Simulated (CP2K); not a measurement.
# YN (F-43m) in CP2K: settings compared

Aim: see how the results for YN move with the level of theory and the settings. Levels: PBE, LDA, PBEsol, r2SCAN. Tasks: band structure.

Program: CP2K 2026.2. These are calculated values, not measurements. Logs are shortened: lines on timing, memory, paths and dates and some standing lists are left out, and cuts for length are marked.

### Step 1. The structure

It takes space group F-43m (No. 216, cubic). Conventional cell: a = 5.296 Å, b = 5.296 Å, c = 5.296 Å, α = 90.00°, β = 90.00°, γ = 90.00°. Y (site symmetry -43m) has 4 N at 2.29 Å as nearest neighbours. Around N (site symmetry -43m) lie 4 Y at 2.29 Å.

The cell comes from a database or a generator and needn't be the stable form of this composition.

### Step 2. Band structure, PBE

The input, yn_bands.inp:

```
&GLOBAL
  PROJECT yn_bands
  RUN_TYPE ENERGY_FORCE
  PRINT_LEVEL LOW
&END GLOBAL
&FORCE_EVAL
  METHOD QS
  STRESS_TENSOR ANALYTICAL
  &DFT
    BASIS_SET_FILE_NAME BASIS_MOLOPT_UZH
    POTENTIAL_FILE_NAME POTENTIAL_UZH
    &MGRID
      CUTOFF 450
      REL_CUTOFF 60
      NGRIDS 4
    &END MGRID
    &QS
      METHOD GPW
      EPS_DEFAULT 1.0E-10
    &END QS
    &KPOINTS
      SCHEME MONKHORST-PACK 9 9 9
      GAMMA_CENTERED T
      SYMMETRY T
      SYMMETRY_BACKEND SPGLIB
    &END KPOINTS
    &SCF
      SCF_GUESS ATOMIC
      EPS_SCF 1.0E-6
      MAX_SCF 100
      ADDED_MOS 13
      CHOLESKY OFF
      EPS_EIGVAL 1.0E-7
      &DIAGONALIZATION ON
        ALGORITHM STANDARD
      &END DIAGONALIZATION
      &MIXING ON
        METHOD BROYDEN_MIXING
        ALPHA 0.4
        BETA 1.5
        NBUFFER 8
      &END MIXING
      &SMEAR ON
        METHOD FERMI_DIRAC
        ELECTRONIC_TEMPERATURE [K] 1160.452
      &END SMEAR
    &END SCF
    &XC
      &XC_FUNCTIONAL
        &GGA_X_PBE
        &END GGA_X_PBE
        &GGA_C_PBE
        &END GGA_C_PBE
      &END XC_FUNCTIONAL
    &END XC
    &PRINT
      &KPOINTS ON
      &END KPOINTS
      &MULLIKEN ON
      &END MULLIKEN
      &MO ON
        ENERGIES T
        OCCUPATION_NUMBERS T
        &EACH
          QS_SCF 0
        &END EACH
        ADD_LAST NUMERIC
      &END MO
      &BAND_STRUCTURE
        FILE_NAME bands.bs
        ADDED_MOS 2
        &KPOINT_SET
          UNITS B_VECTOR
          NPOINTS 10
          SPECIAL_POINT GAMMA 0.00000000 0.00000000 0.00000000
          SPECIAL_POINT X 0.50000000 0.00000000 0.50000000
          SPECIAL_POINT W 0.50000000 0.25000000 0.75000000
          SPECIAL_POINT K 0.37500000 0.37500000 0.75000000
          SPECIAL_POINT GAMMA 0.00000000 0.00000000 0.00000000
          SPECIAL_POINT L 0.50000000 0.50000000 0.50000000
          SPECIAL_POINT U 0.62500000 0.25000000 0.62500000
          SPECIAL_POINT W 0.50000000 0.25000000 0.75000000
          SPECIAL_POINT L 0.50000000 0.50000000 0.50000000
          SPECIAL_POINT K 0.37500000 0.37500000 0.75000000
        &END KPOINT_SET
        &KPOINT_SET
          UNITS B_VECTOR
          NPOINTS 10
          SPECIAL_POINT U 0.62500000 0.25000000 0.62500000
          SPECIAL_POINT X 0.50000000 0.00000000 0.50000000
        &END KPOINT_SET
      &END BAND_STRUCTURE
    &END PRINT
  &END DFT
  &SUBSYS
    &CELL
      ABC 3.7448276137 3.7448276136 3.7448276136
      ALPHA_BETA_GAMMA 60.0000000002 60.0000000003 60.0000000002
      PERIODIC XYZ
    &END CELL
    &COORD
      SCALED
      Y   0.0000000000 0.0000000000 0.0000000000
      N   0.2500000000 0.2500000000 0.2500000000
    &END COORD
    &KIND Y
      BASIS_SET TZVP-MOLOPT-PBE-GTH-q11
      POTENTIAL GTH-PBE-q11
    &END KIND
    &KIND N
      BASIS_SET TZVP-MOLOPT-PBE-GTH-q5
      POTENTIAL GTH-PBE-q5
    &END KIND
    &PRINT
      &ATOMIC_COORDINATES ON
      &END ATOMIC_COORDINATES
      &CELL ON
      &END CELL
      &SYMMETRY ON
      &END SYMMETRY
    &END PRINT
  &END SUBSYS
  &PRINT
    &FORCES ON
    &END FORCES
    &STRESS_TENSOR ON
    &END STRESS_TENSOR
  &END PRINT
&END FORCE_EVAL
```

Potentials or basis: POTENTIAL_UZH Y GTH-PBE-q11, N GTH-PBE-q5; TZVP-MOLOPT-PBE-GTH basis.

On the command line:

```sh
$ OMP_NUM_THREADS=1 cp2k.psmp -i yn_bands.inp -o yn_bands.out
```

yn_bands.out:

```text

 CP2K| version string:                                       CP2K version 2026.2
 CP2K| Input file name                                              yn_bands.inp

 GLOBAL| Force Environment number                                              1
 GLOBAL| Basis set file name                                    BASIS_MOLOPT_UZH
 GLOBAL| Potential file name                                       POTENTIAL_UZH
 GLOBAL| MM Potential file name                                     MM_POTENTIAL
 GLOBAL| Coordinate file name                                      __STD_INPUT__
 GLOBAL| Method name                                                        CP2K
 GLOBAL| Project name                                                   yn_bands
 GLOBAL| Run type                                                   ENERGY_FORCE
 GLOBAL| FFT library                                                       FFTW3
 GLOBAL| Diagonalization library                                       ScaLAPACK
 GLOBAL| Cholesky decomposition library                                ScaLAPACK
 GLOBAL| DGEMM library                                                      BLAS
 GLOBAL| Direct generalized diagonalization requested                          F
 GLOBAL| Matrix multiplication library                                 ScaLAPACK
 GLOBAL| Global print level                                                  LOW
 GLOBAL| Total number of message passing processes                             1
 GLOBAL| Number of threads for this process                                    1
 GLOBAL| CPU model name                          Intel(R) Xeon(R) Platinum 8488C

 CELL| Volume [angstrom^3]:                                            37.134749
 CELL| Vector a [angstrom]:       3.745     0.000     0.000   |a| =     3.744828
 CELL| Vector b [angstrom]:       1.872     3.243     0.000   |b| =     3.744828
 CELL| Vector c [angstrom]:       1.872     1.081     3.058   |c| =     3.744828
 CELL| Angle (b,c), alpha [degree]:                                    60.000000
 CELL| Angle (a,c), beta  [degree]:                                    60.000000
 CELL| Angle (a,b), gamma [degree]:                                    60.000000
 CELL| Numerically orthorhombic:                                              NO
 CELL| Periodicity                                                           XYZ

 CELL_REF| Volume [angstrom^3]:                                        37.134749
 CELL_REF| Vector a [angstrom     3.745     0.000     0.000   |a| =     3.744828
 CELL_REF| Vector b [angstrom     1.872     3.243     0.000   |b| =     3.744828
 CELL_REF| Vector c [angstrom     1.872     1.081     3.058   |c| =     3.744828
 CELL_REF| Angle (b,c), alpha [degree]:                                60.000000
 CELL_REF| Angle (a,c), beta  [degree]:                                60.000000
 CELL_REF| Angle (a,b), gamma [degree]:                                60.000000
 CELL_REF| Numerically orthorhombic:                                          NO
 CELL_REF| Periodicity                                                       XYZ

 GENERATE|  Preliminary Number of Bonds generated:                             0
 GENERATE|  Achieved consistency in connectivity generation.

 *******************************************************************************
 *******************************************************************************
 **            Copyright (C) by CP2K developers group (2000-2026)             **
 *******************************************************************************

 TOTAL NUMBERS AND MAXIMUM NUMBERS

  Total number of            - Atomic kinds:                                   2
                             - Atoms:                                          2
                             - Shell sets:                                     2
                             - Shells:                                        18
                             - Primitive Cartesian functions:                 12
                             - Cartesian basis functions:                     59
                             - Spherical basis functions:                     52

  Maximum angular momentum of- Orbital basis functions:                        3
                             - Local part of the GTH pseudopotential:          4
                             - Non-local part of the GTH pseudopotential:      4

 MODULE QUICKSTEP: ATOMIC COORDINATES IN ANGSTROM

   Atom Kind Element         X             Y             Z       Z(eff)     Mass
      1    1 Y    39      0.000000      0.000000      0.000000  11.0000  88.9059
[... 48 lines left out ...]
 BRILLOUIN|     4           0.03292       -0.44444       -0.44444       -0.11111
 BRILLOUIN|     5           0.00823       -0.44444       -0.44444        0.00000
 BRILLOUIN|     6           0.01646       -0.44444       -0.44444        0.11111
[... 27 lines left out ...]
 BRILLOUIN|    34           0.00823       -0.11111       -0.11111        0.00000
 BRILLOUIN|    35           0.00137        0.00000        0.00000        0.00000
 *******************************************************************************

 Extrapolation method: initial_guess

 Number of electrons:                                                         16
 Number of occupied orbitals:                                                  8
 Number of molecular orbitals:                                                21

 Number of orbital functions:                                                 52
 Number of independent orbital functions:                                     52

 SCF WAVEFUNCTION OPTIMIZATION

  Step     Update method      Time    Convergence         Total energy    Change
  ------------------------------------------------------------------------------
     1 NoMix/Diag. 0.40E+00    5.5     1.47462558       -48.4054506818 -4.84E+01
     2 Broy./Diag. 0.40E+00    5.5     0.23819562       -46.6282468154  1.78E+00
     3 Broy./Diag. 0.40E+00    5.5     0.18039330       -47.8695438513 -1.24E+00
     4 Broy./Diag. 0.40E+00    5.5     0.02954757       -48.1992328465 -3.30E-01
     5 Broy./Diag. 0.40E+00    5.6     0.04718026       -48.0606892420  1.39E-01
     6 Broy./Diag. 0.40E+00    5.7     0.02697931       -48.2573230651 -1.97E-01
     7 Broy./Diag. 0.40E+00    5.6     0.00234971       -48.2319372950  2.54E-02
     8 Broy./Diag. 0.40E+00    5.4     0.00106920       -48.2442058248 -1.23E-02
     9 Broy./Diag. 0.40E+00    5.5     0.00037351       -48.2459941001 -1.79E-03
    10 Broy./Diag. 0.40E+00    5.5     0.00043686       -48.2440482308  1.95E-03
    11 Broy./Diag. 0.40E+00    5.5     0.00009110       -48.2447626276 -7.14E-04
    12 Broy./Diag. 0.40E+00    5.5     0.00003889       -48.2448676486 -1.05E-04
    13 Broy./Diag. 0.40E+00    5.6     0.00000899       -48.2446583711  2.09E-04
    14 Broy./Diag. 0.40E+00    5.5     0.00000250       -48.2446157136  4.27E-05
    15 Broy./Diag. 0.40E+00    5.4     0.00000079       -48.2446108315  4.88E-06

  *** SCF run converged in    15 steps ***

  Electronic density on regular grids:        -15.9999999996        0.0000000004
  Core density on regular grids:               15.9999999989       -0.0000000011
  Total charge density on r-space grids:       -0.0000000007
  Total charge density g-space grids:          -0.0000000007

  Overlap energy of the core charge distribution:               0.00000000000025
  Self energy of the core charge distribution:                -96.67531473457646
  Core Hamiltonian energy:                                     23.24872348224140
  Hartree energy:                                              32.83442933264469
  Exchange-correlation energy:                                 -7.65244869207998
  Electronic entropic energy:                                  -0.00000021975308
  Fermi energy:                                                 0.27972088881937

  Total energy:                                               -48.24461083152718
  Total energy (extrapolated to T->0):                        -48.24461072165064

 MO| EIGENVALUES AND OCCUPATION NUMBERS FOR K POINT 1
 MO|
 MO|  Index      Eigenvalue [a.u.]        Eigenvalue [eV]             Occupation
 MO|      1              -1.240094             -33.744687               2.000000
 MO|      2              -0.525925             -14.311147               2.000000
 MO|      3              -0.505732             -13.761680               2.000000
 MO|      4              -0.505732             -13.761678               2.000000
 MO|      5              -0.168563              -4.586831               2.000000
 MO|      6               0.181695               4.944171               2.000000
[... 364 lines left out ...]
 MO|     20               1.010030              27.484303               0.000000
 MO|     21               1.132219              30.809240               0.000000
 MO| Sum:                                                              16.000009
 MO| E(Fermi):            0.279721 a.u.          7.611592 eV

 [... the levels of further k-points ...]

 !-----------------------------------------------------------------------------!
                     Mulliken Population Analysis

 #  Atom  Element  Kind  Atomic population                           Net charge
       1     Y        1          9.448142                              1.551858
       2     N        2          6.551858                             -1.551858
 # Total charge                             16.000000                 -0.000000

 !-----------------------------------------------------------------------------!

 KPOINTS| Band Structure Calculation
 KPOINTS| Number of k-point sets                                               2
 KPOINTS| Number of added MOs/bands                                            2
 KPOINTS| Number of k-points in set    1                                      91
 KPOINTS| In units of b-vector [2pi/Bohr]
 KPOINTS| Special point     1       GAMMA     0.000000     0.000000     0.000000
 KPOINTS| Special point     2           X     0.500000     0.000000     0.500000
 KPOINTS| Special point     3           W     0.500000     0.250000     0.750000
 KPOINTS| Special point     4           K     0.375000     0.375000     0.750000
 KPOINTS| Special point     5       GAMMA     0.000000     0.000000     0.000000
 KPOINTS| Special point     6           L     0.500000     0.500000     0.500000
 KPOINTS| Special point     7           U     0.625000     0.250000     0.625000
 KPOINTS| Special point     8           W     0.500000     0.250000     0.750000
 KPOINTS| Special point     9           L     0.500000     0.500000     0.500000
 KPOINTS| Special point    10           K     0.375000     0.375000     0.750000
 KPOINTS| Number of k-points in set    2                                      11
 KPOINTS| In units of b-vector [2pi/Bohr]
 KPOINTS| Special point     1           U     0.625000     0.250000     0.625000
 KPOINTS| Special point     2           X     0.500000     0.000000     0.500000

 ENERGY| Total FORCE_EVAL ( QS ) energy [hartree]            -48.244608516934001

 FORCES| Atomic forces [hartree/bohr]
 FORCES|   Atom     x               y               z               |f|
 FORCES|      1  5.33078703E-09  2.76432429E-08 -3.25910362E-07   3.27124029E-07
 FORCES|      2  1.29314420E-08 -1.72960973E-08  3.33093108E-07   3.33792444E-07
 FORCES| Sum     1.82622290E-08  1.03471456E-08  7.18274545E-09
 FORCES| Total atomic force                                       2.21847755E-08

 STRESS| Analytical stress tensor [bar]
 STRESS|                        x                   y                   z
 STRESS|      x       -7.23592348672E+03   5.01668572788E+00   3.54184740645E+00
 STRESS|      y        5.01668572788E+00  -7.24457490783E+03   2.10472229387E+00
 STRESS|      z        3.54184740645E+00   2.10472229387E+00  -7.24412032247E+03
 STRESS| 1/3 Trace                                            -7.24153957234E+03
 STRESS| Determinant                                          -3.79745100505E+11

 STRESS| Eigenvectors and eigenvalues of the analytical stress tensor [bar]
 STRESS|                        1                   2                   3
 STRESS| Eigenvalues  -7.24699212379E+03  -7.24541260809E+03  -7.23221398515E+03
 STRESS|      x          -0.328042435052     -0.400702035690      0.855468315836
 STRESS|      y           0.907937618924      0.116310739347      0.402642635665
 STRESS|      z          -0.260839876069      0.908795736404      0.325657594024
```

Run time: 98 s. Hardware: 1 thread of Intel Xeon Platinum 8488C (Sapphire Rapids), shared host; peak memory 0.4 GiB.

Results:

- Free energy: -1312.8026 eV
- Pressure: -0.7 GPa
- Band gap on the k mesh: 2.12 eV, indirect (least direct gap 2.33 eV)
- Band gap along the path: 2.05 eV, indirect (least direct gap 2.21 eV)
- Mulliken charges: Y +1.55; N -1.55 e

Levels at the corners of the path, in eV from the valence-band top:
```csv
point,band 5,band 6,band 7,band 8,band 9,band 10,band 11,band 12
Γ,-11.80,-1.53,-1.53,-1.53,2.05,5.46,5.46,8.62
X,-10.82,-2.55,-0.03,-0.03,2.30,5.15,6.98,7.44
W,-10.80,-1.62,-1.03,0.00,2.21,4.46,6.56,7.63
K,-10.83,-1.99,-0.41,-0.33,2.30,5.09,5.78,8.29
Γ,-11.80,-1.53,-1.53,-1.53,2.05,5.46,5.46,8.62
L,-11.07,-1.50,-1.04,-1.04,4.31,5.75,5.75,6.76
U,-10.83,-1.99,-0.41,-0.33,2.30,5.09,5.78,8.29
W,-10.80,-1.62,-1.03,0.00,2.21,4.46,6.56,7.63
L,-11.07,-1.50,-1.04,-1.04,4.31,5.75,5.75,6.76
K,-10.83,-1.99,-0.41,-0.33,2.30,5.09,5.78,8.29
U,-10.83,-1.99,-0.41,-0.33,2.30,5.09,5.78,8.29
X,-10.82,-2.55,-0.03,-0.03,2.30,5.15,6.98,7.44
```

Caveat: Mulliken charges move with the basis; the basis of atomic orbitals isn't converged, which shifts pressures, moduli and gaps. As with any semilocal functional, this PBE gap is likely too small.

[end of part 1 of 3]
